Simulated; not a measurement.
# InGaAs2: how the free axis answers a strain

InGaAs2, P-4m2, a = 4.153 Å, c = 5.922 Å. The structure is a Materials Project entry; whether it is the stable form wasn't checked. The program: r2SCAN, PAW, 500 eV, Γ-centred 8×8×6 mesh on 4 atoms, Gaussian smearing 0.01 eV; no spin polarisation. Series: biaxial strain in the a-b plane, c and atoms relaxed; x is the strain in per cent. y is the change of c in per cent of 5.922 Å.

| x (%) | y (%) |
| --- | --- |
| -3.0 | ? |
| -2.0 | 1.88 |
| -1.0 | 0.94 |
| 0.0 | 0.00 |
| 1.0 | -1.00 |
| 2.0 | -1.98 |
| 3.0 | -2.98 |

Problem. Fit y = c1 x + c2 x² to the other rows, say what c1 measures, and predict the missing y.

Solution. Least squares on the rows shown. y = −0.9632 x − 0.01107 x². With no stress along c, c1 = −2C13/C33 = -0.963. At x = -3.0 the fit asked for gives 2.79 %. The run gave 2.80 %, so the fit is 0.01 % too low, within the rms miss on the fitted rows (0.01 %).

Timing: 14 of the runs behind this (inputs of 4 atoms) took 36 s to 2.2 min of wall time each (median 49 s), on one thread of Intel Xeon Platinum 8375C (Ice Lake) or Intel Xeon Platinum 8488C (Sapphire Rapids). The hosts were shared with other jobs. The program was a development build.
